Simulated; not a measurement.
# TiP (P6_3/mmc): notebook

The runs below take TiP through band structure, single point, equation of state, with LDA, r2SCAN.

Program: an electronic-structure code. These are calculated values, not measurements. Logs are shortened: lines on timing, memory, paths and dates and some standing lists are left out, and cuts for length are marked.

### 1 The crystal as given

The structure is hexagonal, space group P6_3/mmc (No. 194). Conventional cell: a = 4.234 Å, b = 4.234 Å, c = 4.871 Å, α = 90.00°, β = 90.00°, γ = 120.00°. Ti (site symmetry -6m2) has 5 P at 2.44 Å as nearest neighbours. P (site symmetry -6m2) is surrounded by 5 Ti at 2.44 Å.

The cell comes from a database or a generator and needn't be the stable form of this composition.

### 2 Band structure, LDA

input.yaml reads:

```yaml
crystal:
  lattice:
    - [4.2339101657, 0.0, 0.0]
    - [-2.1169550828, 3.6666737608, 0.0]
    - [0.0, 0.0, 4.870924]
  atoms:
    - { symbol: Ti, position: [0.3333333333, 0.6666666667, 0.25] }
    - { symbol: Ti, position: [0.6666666667, 0.3333333333, 0.75] }
    - { symbol: P, position: [0.6666666667, 0.3333333333, 0.25] }
    - { symbol: P, position: [0.3333333333, 0.6666666667, 0.75] }
hamiltonian:
  xc: lda
  pseudopotentials: { kind: paw }
kpoints:
  mp_grid: { grid: [7, 7, 6] }
  band_path:
    path:
      - [[0.0, 0.0, 0.0], [0.5, 0.0, 0.0], [0.3333333333, 0.3333333333, 0.0], [0.0, 0.0, 0.0], [0.0, 0.0, 0.5], [0.5, 0.0, 0.5], [0.3333333333, 0.3333333333, 0.5], [0.0, 0.0, 0.5]]
      - [[0.5, 0.0, 0.5], [0.5, 0.0, 0.0]]
      - [[0.3333333333, 0.3333333333, 0.0], [0.3333333333, 0.3333333333, 0.5]]
    npoints: 14
scf:
  occupations: { method: fermi_dirac, width: 0.05 }
  n_extra_bands: 10
output:
  forces: true
  stress: true
  eigenvalues: true
  fatbands: true
```

Potentials or basis: built-in PAW.

Run with:

```bash
$ dft run input.yaml --threads 2 --pin off --max-ram 5632MiB --backend cpu --events-out ev --progress --plain --runs-dir out
```

What it wrote:

```text
Warning: RAYON_NUM_THREADS=2 ignored (pool sized by the plan → 2); use --threads N
scf.n_extra_bands = 10 over 17 filled bands (N_el = 34.0): the run solves 27 bands
Engine: dft, aarch64-unknown-linux-gnu
Pseudopotentials: kind: paw
Pseudopotential: Ti, paw, valence charge 12, recommended cutoff 420 eV (normal), Ti.paw
Pseudopotential: P, paw, valence charge 5, recommended cutoff 420 eV (normal), P.paw
Functional definition: SPW92
  exchange = slater_x
  correlation = pw_c
Crystal: 4 atoms, lattice volume = 75.618 Å³
Basis set: ecut = 420 eV, 1475 PW (Γ)
Bands: 27, of which v1, the nominal top of the filled ones, is band 17 counted from 1 (16 counted from 0)
Symmetry: 24 space group operations
Space group: P63/mmc (ITA 194), of the structure as read, at distance tolerance 4.2e-5 Å
k-points: 32 of 294
Non-local potential: Ti, projectors of the file, l = 0: 3, l = 1: 2, l = 2: 3, l = 3: 1
Non-local potential: P, projectors of the file, l = 0: 2, l = 1: 2, l = 2: 2
PAW form: soft (Blöchl's): semilocal exchange-correlation on the pseudo side does not see the compensation charge
PAW frozen core: Ti, regenerated for the run's functional, and the local potential with it (the file was generated under x = pbe(κ = 0.804, μ = 0.2195149727645171), c = pbe(β = 0.06672455060314922))
PAW frozen core: P, regenerated for the run's functional, and the local potential with it (the file was generated under x = pbe(κ = 0.804, μ = 0.2195149727645171), c = pbe(β = 0.06672455060314922))
PAW one-centre angular grid: Ti, 590 points (default); XC on 64 Gauss nodes
PAW one-centre angular grid: P, 110 points (default); XC on 64 Gauss nodes
Initial density: superposition of atomic densities (neutral atoms: chi_scale 0, normalization atom), corrected by the library's trained network
Initial wavefunctions: pseudopotential atomic-orbital guess
Functional: x = slater, c = lda
SCF iter   1: F=—  HF=-6356.311038 eV  |F-HF|=—  |Δ(HF+E_count)|=         —  Δρ=6.82e-3  dr2=3.17e-2  ethr=1.77e-3  ⟨swp⟩=6.0  Hψ=4360  notcnv=0  defer=4
preconditioner: auto → LDOS  [metal: Δε(μ)=0.024 eV  Ē_g=6.916 eV  σ=0.050 eV  W_gap=0.12  n_scr=20 (ndim 8)  ℏωp=18.1 eV  f_vac=0.011  D(μ)=3.80/eV (n_scr^D=28)  β→1.0]
SCF iter   2: F=—  HF=-6356.304198 eV  |F-HF|=—  |Δ(HF+E_count)|=   6.84e-3  Δρ=1.56e-3  dr2=1.23e-3  ethr=9.31e-5  ⟨swp⟩=2.0  Hψ=1379  notcnv=0  defer=47
preconditioner: auto → Kerker (q_TF=auto, 2.388 Å⁻¹)  [metal: Δε(μ)=0.036 eV  Ē_g=6.950 eV  σ=0.050 eV  W_gap=0.18  n_scr=20 (ndim 8)  ℏωp=18.1 eV  f_vac=0.002  D(μ)=3.74/eV (n_scr^D=28)  β→0.5]
SCF iter   3: F=—  HF=-6356.303979 eV  |F-HF|=—  |Δ(HF+E_count)|=   2.18e-4  Δρ=6.71e-4  dr2=2.84e-4  ethr=3.61e-6  ⟨swp⟩=2.9  Hψ=1407  notcnv=0  defer=47
SCF iter   4: F=—  HF=-6356.303934 eV  |F-HF|=—  |Δ(HF+E_count)|=   4.54e-5  Δρ=2.01e-4  dr2=2.37e-5  ethr=8.35e-7  ⟨swp⟩=2.8  Hψ=1210  notcnv=0  defer=47
SCF iter   5: F=—  HF=-6356.303934 eV  |F-HF|=—  |Δ(HF+E_count)|=   1.64e-7  Δρ=3.18e-5  dr2=9.54e-7  ethr=6.96e-8  ⟨swp⟩=2.1  Hψ=1047  notcnv=0  defer=47
SCF iter   6: F=-6356.303934 eV  HF=-6356.303934 eV  |F-HF|=4.01e-8  |Δ(HF+E_count)|=   1.55e-7  Δρ=7.61e-6  dr2=9.72e-8  ethr=2.94e-10  ⟨swp⟩=10.3  Hψ=4274  notcnv=0
SCF 1 converged in 6 iterations: F = -6356.303934 eV  dr2 = 9.72e-8
NSCF: frozen V_eff on 129 k-points
SCF converged after 6 iterations
Free energy (F): -6356.303934 eV
Harris-Foulkes:  -6356.303934 eV  (|F-HF|=4.01e-8)
Internal energy: -6356.274361 eV  (E = F + TS)
E sigma→0 (E₀):  -6356.289147 eV
Entropy (-TS):   -0.029573 eV (-7.393 meV/atom)
Fermi energy:    9.430222 eV
--- Per-component energies (eV) ---
  E_band       = -386.635271
  E_kinetic    = 688.994041
  E_local      = -2369.813808  (includes V_loc(G=0)·N_el)
  E_nonlocal   = 95.434395
  E_hartree    = 963.135106
  E_xc         = -317.232386
  E_vxc        = -367.014001  (∫ρ·V_xc dr)
  E_paw        = -3078.690191  (= ΣΔE_a)
  E_vpaw       = -360.494012  (= ΣTr[D̂ρ^β])
  E_aug_tail   = 0.000201  (compensation charges beyond the density's cutoff)
  E_ewald      = -2338.988322
  E_core_change = 0.886604  (= ΣΔE_core)
  E_smearing   = -0.029573  (= −TS)
  E_closure    = -0.000000  (closes the sum)
  Σ components = -6356.303934   (vs F -6356.303934, Δ=0.00e0)
--- Forces (eV/Å), atoms counted from 1 ---
  atom   1  Ti    -0.00000000    -0.00000000     0.00000000
  atom   2  Ti     0.00000000     0.00000000     0.00000000
  atom   3  P     -0.00000000    -0.00000000     0.00000000
  atom   4  P      0.00000000     0.00000000     0.00000000
  max |Σ_I F_I| component: 6.94e-18 eV/Å
--- Stress (GPa, compression-positive) ---
       -5.612906       0.000000       0.000000
        0.000000      -5.612906       0.000000
        0.000000       0.000000      -7.537855
  P = ⅓ Tr σ = -6.2546 GPa (-62.546 kbar)
--- Band table (eV; the first three rows and the last of 32) ---
  k-point 0: bands = ["-47.2004", "-47.1835", "-23.8288", "-23.8288", "-23.8211", "-23.7836", "-23.7836", "-23.7108", "-2.4850", "-0.3844", "5.4044", "6.0567", "6.0567", "6.6486", "6.6486", "8.8684", "8.8684", "9.4071", "10.1025", "10.7321", "10.7321", "12.2003", "12.7199", "12.7199", "13.5787", "13.8084", "14.0648"]
  k-point 1: bands = ["-47.1992", "-47.1846", "-23.8257", "-23.8257", "-23.8149", "-23.7866", "-23.7866", "-23.7193", "-2.3250", "-0.4576", "5.2346", "6.0300", "6.0300", "6.4910", "6.4910", "8.2647", "9.1803", "9.1803", "10.7356", "10.8173", "10.8173", "12.7467", "12.7467", "12.8222", "13.6656", "14.0521", "14.0521"]
  k-point 2: bands = ["-47.1961", "-47.1877", "-23.8174", "-23.8174", "-23.7970", "-23.7949", "-23.7949", "-23.7419", "-1.8836", "-0.7496", "5.1630", "5.9967", "5.9967", "6.2217", "6.2217", "6.8027", "9.8578", "9.8578", "10.8626", "10.8626", "11.3559", "12.7505", "12.9339", "12.9339", "13.8880", "13.8880", "14.8943"]
  k-point 31: bands = ["-47.1912", "-47.1912", "-23.8520", "-23.8520", "-23.8138", "-23.8138", "-23.7358", "-23.7358", "-0.5737", "-0.5737", "4.3137", "4.3137", "5.9360", "5.9360", "6.9713", "6.9713", "9.2541", "9.2541", "10.6651", "10.6651", "11.2502", "11.2502", "11.3861", "11.3861", "14.5067", "14.5067", "16.0416"]
```

It took 6.5 s on 2 threads of Arm Neoverse V2, shared host; peak memory 0.38 GiB.

What came out:

* Free energy: -6356.3039 eV
* Pressure: -6.3 GPa
* Band gap on the k mesh: none (metal or under the smearing width)

Stress tensor (GPa, compression positive):
```
-5.61  0.00  0.00
 0.00 -5.61  0.00
 0.00  0.00 -7.54
```

Levels at the corners of the path, in eV from the Fermi level:
```csv
point,band 13,band 14,band 15,band 16,band 17,band 18,band 19,band 20,band 21,band 22
Γ,-3.37,-2.78,-2.78,-0.56,-0.56,-0.02,0.67,1.30,1.30,2.77
M,-3.19,-2.74,-2.64,-1.13,-1.07,-0.20,0.74,0.90,1.50,1.56
K,-3.09,-2.87,-2.87,-1.60,-0.83,-0.80,0.66,0.93,0.93,1.84
Γ,-3.37,-2.78,-2.78,-0.56,-0.56,-0.02,0.67,1.30,1.30,2.77
A,-3.39,-3.39,-3.39,-3.39,1.09,1.09,1.09,1.09,2.60,2.60
L,-2.87,-2.87,-2.84,-2.84,0.22,0.22,0.74,0.74,1.81,1.81
H,-3.56,-3.56,-2.42,-2.42,-0.26,-0.26,1.36,1.36,1.68,1.68
A,-3.39,-3.39,-3.39,-3.39,1.09,1.09,1.09,1.09,2.60,2.60
L,-2.87,-2.87,-2.84,-2.84,0.22,0.22,0.74,0.74,1.81,1.81
M,-3.19,-2.74,-2.64,-1.13,-1.07,-0.20,0.74,0.90,1.50,1.56
K,-3.09,-2.87,-2.87,-1.60,-0.83,-0.80,0.66,0.93,0.93,1.84
H,-3.56,-3.56,-2.42,-2.42,-0.26,-0.26,1.36,1.36,1.68,1.68
```

Caveat: the PAW data sets come from PBE, with cores solved anew for the run's functional, which leaves a small shift of forces and pressure.

### 3 Single point, LDA, 17.77 Å³/atom (volume scaled by 0.94)

input.yaml reads:

```yaml
crystal:
  lattice:
    - [4.1474795839, 0.0, 0.0]
    - [-2.0737397919, 3.5918226813, 0.0]
    - [0.0, 0.0, 4.771489487]
  atoms:
    - { symbol: Ti, position: [0.3333333333, 0.6666666667, 0.25] }
    - { symbol: Ti, position: [0.6666666667, 0.3333333333, 0.75] }
    - { symbol: P, position: [0.6666666667, 0.3333333333, 0.25] }
    - { symbol: P, position: [0.3333333333, 0.6666666667, 0.75] }
hamiltonian:
  xc: lda
  pseudopotentials: { kind: paw }
kpoints:
  mp_grid: { grid: [7, 7, 6] }
scf:
  occupations: { method: fermi_dirac, width: 0.05 }
output:
  forces: true
  stress: true
  eigenvalues: true
```

Potentials or basis: built-in PAW.

Run with:

```bash
$ dft run input.yaml --threads 2 --pin off --max-ram 5632MiB --backend cpu --events-out ev --progress --plain --runs-dir out
```

It took 1.4 s on 2 threads of Arm Neoverse V2, shared host; peak memory 0.34 GiB.

Results (log left out):

| Quantity | Value |
| --- | --- |
| Free energy | -6356.3921 eV |
| Pressure | 0.4 GPa |
| Band gap on the k mesh | none (metal or under the smearing width) |

Caveat: the PAW data sets come from PBE, with cores solved anew for the run's functional, which leaves a small shift of forces and pressure.

### 4 Single point, LDA, 18.15 Å³/atom (volume scaled by 0.96)

Edit input.yaml of step 3 so:

```diff
@@ -2,5 +2,5 @@
   lattice:
-    - [4.1474795839, 0.0, 0.0]
-    - [-2.0737397919, 3.5918226813, 0.0]
-    - [0.0, 0.0, 4.771489487]
+    - [4.1766881489, 0.0, 0.0]
+    - [-2.0883440744, 3.6171180406, 0.0]
+    - [0.0, 0.0, 4.8050926328]
   atoms:
```

Run with:

```bash
$ dft run input.yaml --threads 2 --pin off --max-ram 5632MiB --backend cpu --events-out ev --progress --plain --runs-dir out
```

Run time: 1.5 s. Hardware: 2 threads of Arm Neoverse V2, shared host; peak memory 0.34 GiB.

Results (log left out):

| Item | Value |
| --- | --- |
| Free energy | -6356.3839 eV |
| Pressure | -2.1 GPa |
| Band gap on the k mesh | none (metal or under the smearing width) |

Caveat: the PAW data sets come from PBE, with cores solved anew for the run's functional, which leaves a small shift of forces and pressure.

### 5 Single point, LDA, 18.53 Å³/atom (volume scaled by 0.98)

Edit input.yaml of step 4 so:

```diff
@@ -2,5 +2,5 @@
   lattice:
-    - [4.1766881489, 0.0, 0.0]
-    - [-2.0883440744, 3.6171180406, 0.0]
-    - [0.0, 0.0, 4.8050926328]
+    - [4.205493805, 0.0, 0.0]
+    - [-2.1027469025, 3.6420644706, 0.0]
+    - [0.0, 0.0, 4.8382322499]
   atoms:
@@ -21 +21,5 @@
   eigenvalues: true
+  write_density: true
+  write_potential: true
+  elf: true
+  volumetric_format: npy
```

Run with:

```bash
$ dft run input.yaml --threads 2 --pin off --max-ram 5632MiB --backend cpu --events-out ev --progress --plain --runs-dir out
```

Run time: 2.1 s. Hardware: 2 threads of Arm Neoverse V2, shared host; peak memory 0.35 GiB.

It converged, with:

```
Free energy            : -6356.3538 eV
Pressure               : -4.3 GPa
Band gap on the k mesh : none (metal or under the smearing width)
```

Caveat: the PAW data sets come from PBE, with cores solved anew for the run's functional, which leaves a small shift of forces and pressure.

### 6 Single point, LDA, 18.90 Å³/atom

Edit input.yaml of step 5 so:

```diff
@@ -2,5 +2,5 @@
   lattice:
-    - [4.205493805, 0.0, 0.0]
-    - [-2.1027469025, 3.6420644706, 0.0]
-    - [0.0, 0.0, 4.8382322499]
+    - [4.2339101657, 0.0, 0.0]
+    - [-2.1169550828, 3.6666737608, 0.0]
+    - [0.0, 0.0, 4.870924]
   atoms:
@@ -21,5 +21 @@
   eigenvalues: true
-  write_density: true
-  write_potential: true
-  elf: true
-  volumetric_format: npy
```

Potentials or basis: built-in PAW.

Run with:

```bash
$ dft run input.yaml --threads 2 --pin off --max-ram 5632MiB --backend cpu --events-out ev --progress --plain --runs-dir out
```

Wall time 1.7 s (2 threads of Arm Neoverse V2, shared host); peak memory 0.34 GiB.

Results (log left out):

```
Free energy            : -6356.3039 eV
Pressure               : -6.3 GPa
Band gap on the k mesh : none (metal or under the smearing width)
```

Caveat: the PAW data sets come from PBE, with cores solved anew for the run's functional, which leaves a small shift of forces and pressure.

### 7 Single point, LDA, 19.28 Å³/atom (volume scaled by 1.02)

Edit input.yaml of step 6 so:

```diff
@@ -2,5 +2,5 @@
   lattice:
-    - [4.2339101657, 0.0, 0.0]
-    - [-2.1169550828, 3.6666737608, 0.0]
-    - [0.0, 0.0, 4.870924]
+    - [4.261950123, 0.0, 0.0]
+    - [-2.1309750615, 3.6909570762, 0.0]
+    - [0.0, 0.0, 4.9031827149]
   atoms:
```

Run with:

```bash
$ dft run input.yaml --threads 2 --pin off --max-ram 5632MiB --backend cpu --events-out ev --progress --plain --runs-dir out
```

Run time: 1.7 s. Hardware: 2 threads of Arm Neoverse V2, shared host; peak memory 0.34 GiB.

The run converged. Its results:

```yaml
Free_energy: -6356.2363 eV
Pressure: -8.0 GPa
Band_gap_on_the_k_mesh: none (metal or under the smearing width)
```

Caveat: the PAW data sets come from PBE, with cores solved anew for the run's functional, which leaves a small shift of forces and pressure.

### 8 Single point, LDA, 19.66 Å³/atom (volume scaled by 1.04)

Edit input.yaml of step 7 so:

```diff
@@ -2,5 +2,5 @@
   lattice:
-    - [4.261950123, 0.0, 0.0]
-    - [-2.1309750615, 3.6909570762, 0.0]
-    - [0.0, 0.0, 4.9031827149]
+    - [4.2896258993, 0.0, 0.0]
+    - [-2.1448129496, 3.7149250015, 0.0]
+    - [0.0, 0.0, 4.9350224559]
   atoms:
@@ -21 +21,5 @@
   eigenvalues: true
+  write_density: true
+  write_potential: true
+  elf: true
+  volumetric_format: npy
```

Run with:

```bash
$ dft run input.yaml --threads 2 --pin off --max-ram 5632MiB --backend cpu --events-out ev --progress --plain --runs-dir out
```

Run time: 2.3 s. Hardware: 2 threads of Arm Neoverse V2, shared host; peak memory 0.35 GiB.

Results (log left out):

* Free energy: -6356.1528 eV
* Pressure: -9.6 GPa
* Band gap on the k mesh: none (metal or under the smearing width)

Caveat: the PAW data sets come from PBE, with cores solved anew for the run's functional, which leaves a small shift of forces and pressure.

### 9 Single point, LDA, 20.04 Å³/atom (volume scaled by 1.06)

Edit input.yaml of step 8 so:

```diff
@@ -2,5 +2,5 @@
   lattice:
-    - [4.2896258993, 0.0, 0.0]
-    - [-2.1448129496, 3.7149250015, 0.0]
-    - [0.0, 0.0, 4.9350224559]
+    - [4.3169490939, 0.0, 0.0]
+    - [-2.1584745469, 3.7385875822, 0.0]
+    - [0.0, 0.0, 4.9664565674]
   atoms:
@@ -21,5 +21 @@
   eigenvalues: true
-  write_density: true
-  write_potential: true
-  elf: true
-  volumetric_format: npy
```

Potentials or basis: built-in PAW.

Run with:

```bash
$ dft run input.yaml --threads 2 --pin off --max-ram 5632MiB --backend cpu --events-out ev --progress --plain --runs-dir out
```

It took 1.8 s on 2 threads of Arm Neoverse V2, shared host; peak memory 0.35 GiB.

It converged, with:

| Item | Value |
| --- | --- |
| Free energy | -6356.0549 eV |
| Pressure | -11.1 GPa |
| Band gap on the k mesh | none (metal or under the smearing width) |

Caveat: the PAW data sets come from PBE, with cores solved anew for the run's functional, which leaves a small shift of forces and pressure.

### 10 Equation of state, LDA

No new run: the results of the series are fitted here.

What came out:

```yaml
Equilibrium_volume: "17.83 Å³/atom (rough: see the caveat)"
Bulk_modulus_at_fixed_shape_and_positions: 120 GPa (rough)
```

Energy against volume, from the lowest point:
| volume (Å³/atom) | energy (meV/atom) |
| --- | --- |
| 17.770 | 0.00 |
| 18.148 | 2.04 |
| 18.526 | 9.57 |
| 18.905 | 22.03 |
| 19.283 | 38.94 |
| 19.661 | 59.83 |
| 20.039 | 84.30 |

Caveat: the minimum lies near or beyond the end of the volumes run; the cell was scaled at fixed shape and fractional positions, which overstates the stiffness of a crystal with free parameters, most of all of layers and chains.

### 11 Band structure, r2SCAN

input.yaml reads:

```yaml
crystal:
  lattice:
    - [4.2339101657, 0.0, 0.0]
    - [-2.1169550828, 3.6666737608, 0.0]
    - [0.0, 0.0, 4.870924]
  atoms:
    - { symbol: Ti, position: [0.3333333333, 0.6666666667, 0.25] }
    - { symbol: Ti, position: [0.6666666667, 0.3333333333, 0.75] }
    - { symbol: P, position: [0.6666666667, 0.3333333333, 0.25] }
    - { symbol: P, position: [0.3333333333, 0.6666666667, 0.75] }
hamiltonian:
  xc: r2scan
  pseudopotentials: { kind: paw }
kpoints:
  mp_grid: { grid: [7, 7, 6] }
  band_path:
    path:
      - [[0.0, 0.0, 0.0], [0.5, 0.0, 0.0], [0.3333333333, 0.3333333333, 0.0], [0.0, 0.0, 0.0], [0.0, 0.0, 0.5], [0.5, 0.0, 0.5], [0.3333333333, 0.3333333333, 0.5], [0.0, 0.0, 0.5]]
      - [[0.5, 0.0, 0.5], [0.5, 0.0, 0.0]]
      - [[0.3333333333, 0.3333333333, 0.0], [0.3333333333, 0.3333333333, 0.5]]
    npoints: 14
scf:
  occupations: { method: fermi_dirac, width: 0.05 }
  n_extra_bands: 10
output:
  forces: true
  stress: true
  eigenvalues: true
  fatbands: false
```

Run with:

```bash
$ dft run input.yaml --threads 2 --pin off --max-ram 5632MiB --backend cpu --events-out ev --progress --plain --runs-dir out
```

Wall time 10 s (2 threads of Arm Neoverse V2, shared host); peak memory 0.53 GiB.

The run converged. Its results:

- Free energy: -6531.3007 eV
- Pressure: -0.8 GPa
- Band gap on the k mesh: none (metal or under the smearing width)

Stress tensor (GPa, compression positive):
```
-0.82  0.00  0.00
 0.00 -0.82  0.00
 0.00  0.00 -0.63
```

Levels at the corners of the path, in eV from the Fermi level:
```
point  band 15  band 16  band 17  band 18  band 19  band 20
    Γ    -3.08    -0.53    -0.53    -0.11     0.49     1.48
    M    -2.95    -1.40    -1.06    -0.21     0.80     0.94
    K    -3.21    -1.61    -1.10    -0.87     0.71     0.94
    Γ    -3.08    -0.53    -0.53    -0.11     0.49     1.48
    A    -3.75    -3.75     1.22     1.22     1.22     1.22
    L    -3.15    -3.15     0.26     0.26     0.82     0.82
    H    -2.73    -2.73    -0.26    -0.26     1.46     1.46
    A    -3.75    -3.75     1.22     1.22     1.22     1.22
    L    -3.15    -3.15     0.26     0.26     0.82     0.82
    M    -2.95    -1.40    -1.06    -0.21     0.80     0.94
    K    -3.21    -1.61    -1.10    -0.87     0.71     0.94
    H    -2.73    -2.73    -0.26    -0.26     1.46     1.46
```

Caveat: the PAW data sets come from PBE, with cores solved anew for the run's functional, which leaves a small shift of forces and pressure.

### 12 Summary

| task | level | cutoff (eV) | points for each segment of the path | gap on the mesh (eV) | pressure (GPa) |
| --- | --- | --- | --- | --- | --- |
| band structure | LDA | 420 | 14 | none | -6.3 |
| equation of state | LDA | 420 | - | - | - |
| band structure | r2SCAN | 500 | 14 | none | -0.8 |

Alike in all rows: potentials or basis built-in PAW; no spin polarisation; cell as given; k mesh 7 × 7 × 6; smearing fermi-dirac 0.05 eV.

Caveats: the PAW data sets come from PBE, with cores solved anew for the run's functional, which leaves a small shift of forces and pressure (some runs); the minimum lies near or beyond the end of the volumes run (some runs); the cell was scaled at fixed shape and fractional positions, which overstates the stiffness of a crystal with free parameters, most of all of layers and chains (some runs).

Total energies depend on the potentials used, so only differences within one code and one set of settings carry meaning.
